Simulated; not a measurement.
## SCF settings and convergence: EuN

System: EuN, a measured crystal structure (space group Fm-3m); the cell holds 2 atoms. Source: COD entry 9008631; the sample's temperature and pressure aren't taken into account, and it need not be the stable phase.

```yaml
crystal:
  lattice:
    - [0.00000, 2.50700, 2.50700]
    - [2.50700, 0.00000, 2.50700]
    - [2.50700, 2.50700, 0.00000]
  atoms:
    - { symbol: Eu, position: [0.00000, 0.00000, 0.00000] }
    - { symbol: N, position: [0.50000, 0.50000, 0.50000] }
```

Atoms are numbered from 1 in the order listed.

All numbers below come from a development build ahead of 0.2.0, DFT, LDA+U, PAW, plane waves, scalar-relativistic.

```yaml
Hubbard_term_Dudarev_form: U − J = 3.8 eV on Eu f, on Löwdin-orthonormalised all-electron atomic orbitals
Plane-wave_cutoff: 420 eV
k-point_mesh: 8×8×8 (Γ-centred)
Occupations: Gaussian smearing, 0.05 eV
Valence_electrons: 22
Spin: collinear, starting moments Eu1 7.00 μB
```

Site moments are integrals over atomic spheres and don't add up to the total.

The starting density is a sum of atomic densities. β is the mixing step of the charge; the magnetisation has a step of its own, which the program sets unless it is named.

Spin–orbit coupling is left out, so orbital moments of the f shell are missing. The cell's symmetry can hold the f shell in a filling that isn't the lowest. A static U favours moments and orbital order; the result depends on U and need not be the measured state. With one magnetic atom in the cell its copies can only be parallel; orders in a larger cell may lie lower. Only one magnetic start was run, with no search, so the state need not be the lowest.

Command:
```sh
dft run input.yaml --threads 2 --pin off --max-ram 5120MiB --backend cpu --events-out ev --progress --plain --runs-dir out
```

Machine: 2 threads of Arm Neoverse V1, with other jobs on the host.

Each row changes the named settings. The search for lower states is off throughout, and rows that name a mixer don't switch to direct minimisation unless they say so. “A, then B” is a new run with the settings A changed by B. Counts include iterations that the program adds to test a close or to solve more bands, and some failed runs stop two short of their limit.

| settings | iteration limit | outcome | wall time (s) | result against the default run |
| --- | --- | --- | --- | --- |
| default SCF settings | default | converged in 17 iterations | 3.1 | reference |
| k-point mesh 4x4x4 | 70 | converged in 22 iterations | 1.9 | free energy shifted by +12.1 meV/atom, pressure -1.6 GPa against -2.0 |
| Broyden, β 0.4, magnetisation mixing 2.0 | 70 | converged in 20 iterations | 3.5 | the same free energy |
| linear mixing, β 0.3, no preconditioner | 70 | not converged after 70 iterations | 13 | cycles |
| linear mixing, β 0.3, no preconditioner, then Kerker preconditioner added | 70 | converged in 40 iterations | 4 | the same free energy |
| linear mixing, β 0.3, no preconditioner, then β lowered to 0.075 | 70 | not converged after 70 iterations | 5.3 | slow |
| linear mixing, β 0.3, no preconditioner, then mixing history raised to 8 | 70 | converged in 20 iterations | 3.2 | the same free energy |
| linear mixing, β 0.3, no preconditioner, then a switch to direct minimisation allowed after 20 iterations, with a limit of 70 | 70 | converged in 56 iterations | 19 | the same free energy |
| MSR1 mixing, preconditioner Kerker | 70 | converged in 17 iterations | 3.4 | the same free energy |
| linear mixing, β 0.05, no preconditioner | 70 | not converged after 70 iterations | 6.3 | slow |
| linear mixing, β 0.05, no preconditioner, then β raised to 0.5 | 70 | not converged after 70 iterations | 27 | cycles |
| linear mixing, β 0.05, no preconditioner, then a switch to direct minimisation allowed after 20 iterations, with a limit of 70 | 70 | converged in 37 iterations | 7.1 | the same free energy |
| linear mixing, β 0.05, no preconditioner, then mixing history raised to 8 | 70 | converged in 37 iterations | 5.3 | the same free energy |
| linear mixing, β 0.05, no preconditioner, then Kerker preconditioner added | 70 | not converged after 70 iterations | 6 | slow |
| misspelt key scf.maxiter | default | input refused | 0.03 | YAML parse error: error: line 22 column 3: unknown field `maxiter`, expected one of max_iter, algorithm, n_extra_bands, self_checks, convergence, lower_state_search, omitted_lower_state_checks, lower_solution_reach, mixing, [...] |
| 0 bands beyond the filled ones | 70 | input refused | 0.23 | inconsistent input (scf.n_extra_bands): n_bands = 11 cannot host the net starting moment ∣Σ_I m_I∣ = 7.0000 μB: [...] |
| 0 bands beyond the filled ones, then 12 bands beyond the filled ones | 70 | converged in 17 iterations | 3.2 | the same free energy |
| MSR1 mixing, preconditioner LDOS | 70 | converged in 18 iterations | 3.7 | the same free energy |
| linear mixing, β 1.0, Kerker | 70 | not converged after 70 iterations | 28 | cycles |
| linear mixing, β 0.7, Kerker | 70 | not converged after 70 iterations | 17 | cycles |

With the default settings (MSR1 mixing, preconditioner Kerker) the run converges, spin-polarised, site moments Eu1 6.31, N2 -0.52 μB, total 6.00 μB per cell, no gap on the k-mesh. At the default threshold and band count the same state takes 17 iterations at best (“default SCF settings”) and 56 at worst (“linear mixing, β 0.3, no preconditioner, then a switch to direct minimisation allowed after 20 iterations, with a limit of 70”). 9 of 20 runs gave no result.
